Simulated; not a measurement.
EuNiGe3:

```
Eu Ge Ni
1.0
    -2.16576    2.16576    4.90648
     2.16576   -2.16576    4.90648
     2.16576    2.16576   -4.90648
Eu Ge Ni
1 3 1
Direct
  0.00163 0.00163 0.00000
  0.58318 0.58318 0.00000
  0.74737 0.24737 0.50000
  0.24737 0.74737 0.50000
  0.34594 0.34594 0.00000
```

The cell is a database's computed one.

Base run:

* Program: an electronic-structure code
* Functional: PBEsol
* Potentials or basis: built-in PAW
* Cutoff: 420 eV (not typed: the program's choice for these potentials)
* k mesh: 9 × 9 × 9
* Occupations: fermi-dirac, width 0.05 eV
* Spin: collinear spin, ferromagnetic start
* Starting moments: [7.0, 0.0, 0.0, 0.0, 1.0] μB

Its results: band gap on the k mesh none (metal or under the smearing width); pressure -2.7 GPa; net moment 6.75 μB per cell; site moments Eu +6.67; Ge -0.01; Ni -0.02 μB; largest force 0.171 eV/Å.

Problem. After a change of settings the same cell gave: band gap on the k mesh none (metal or under the smearing width); pressure 4.4 GPa; net moment 6.76 μB per cell; site moments Eu +6.69; Ge -0.01; Ni -0.02 μB; largest force 0.108 eV/Å. Which change was it?
A. functional from PBEsol to PBE
B. functional from PBEsol to RPBE
C. functional from PBEsol to PBE; occupations from fermi-dirac, width 0.05 eV to gaussian, width 0.013 eV

Solution. B.

RPBE binds less tightly than PBEsol, so the same cell stands under more pressure.

Caveats: spin-orbit coupling is left out, which moves the levels of the heavy elements; without U or exact exchange the f levels are misplaced, which can close gaps and shift moments and volumes; the PAW data sets come from PBE, with cores solved anew for the run's functional, which leaves a small shift of forces and pressure.

Wall times with 5 atoms in the input: RPBE band structure, 39 s; PBEsol band structure, 45 s; PBE single point (3 runs), 42 to 57 s each; PBE band structure, 65 s. They ran on 2 threads of AMD EPYC 9R45 (Zen 5) or Intel Xeon Platinum 8488C (Sapphire Rapids). Launch command: `dft run input.yaml --threads 2 --pin off --max-ram 5632MiB --backend cpu --events-out ev --progress --plain --runs-dir out`. The times give a sense of scale, and aren't a controlled comparison. The hosts were shared with other jobs. The program was a development build.
